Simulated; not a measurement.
**SnO₂: Quadrupolar parameters**

The cell is a computed structure from the Materials Project (it need not be an observed phase).

Space group Pbcn (No. 60); a = 4.7351, b = 5.7509, c = 5.2471 Å.

| site | Wyckoff | site symmetry | x | y | z |
| --- | --- | --- | --- | --- | --- |
| Sn | 4c | .2. | 0.5000 | 0.6654 | 0.7500 |
| O | 8d | 1 | 0.7303 | 0.6071 | 0.0786 |

One atom of each set is listed.

The numbers come from a DFT calculation (r2SCAN, plane waves and PAW, scalar-relativistic, 500 eV cutoff, Γ-centred 5×4×5 k-points, Fermi–Dirac smearing 0.02 eV).

C_Q = eQV_zz/h, which is 24.18 MHz for Q = 1 b and V_zz = 10²¹ V/m²; η = (V_xx − V_yy)/V_zz.

17O: I = 5/2, Q = -25.58 mb. Quadrupole moments are those of Pyykkö's year-2017 table.

**Question.** Which values are expected at the nuclei?

**Answer.** 

| site | atoms | first shell | V_zz (10²¹ V/m²) | η | C_Q (MHz) |
| --- | --- | --- | --- | --- | --- |
| Sn | 4 | 6 O at 2.04–2.11 Å | -2.76 | 0.61 | – |
| O | 8 | 3 Sn at 2.04–2.11 Å; also 1 Sn at 3.32 Å | -10.35 | 0.41 | 6.40 |

At O V_zz stands upright on the plane through its three neighbours (within 2°).

Sn has no stable isotope with a ground-state quadrupole moment in the table, so no C_Q is given.

Without spin–orbit coupling (the program notes it for Sn) the gradients can shift by some per cent, and by up to a factor of two, as the program warns. With these PAW files V_zz is typically within 2 to 3 % of all-electron values, but misses above 10 % occur on Sn.

Hardware: 1 thread of AMD EPYC 9R14 (Zen 4) (x86_64; 16 cores open to the job, memory cap 2.5 GiB, no GPU), a shared host with a load of 0.1 a core. Wall time 20 s, CPU time 20 s, peak memory 0.82 GiB.
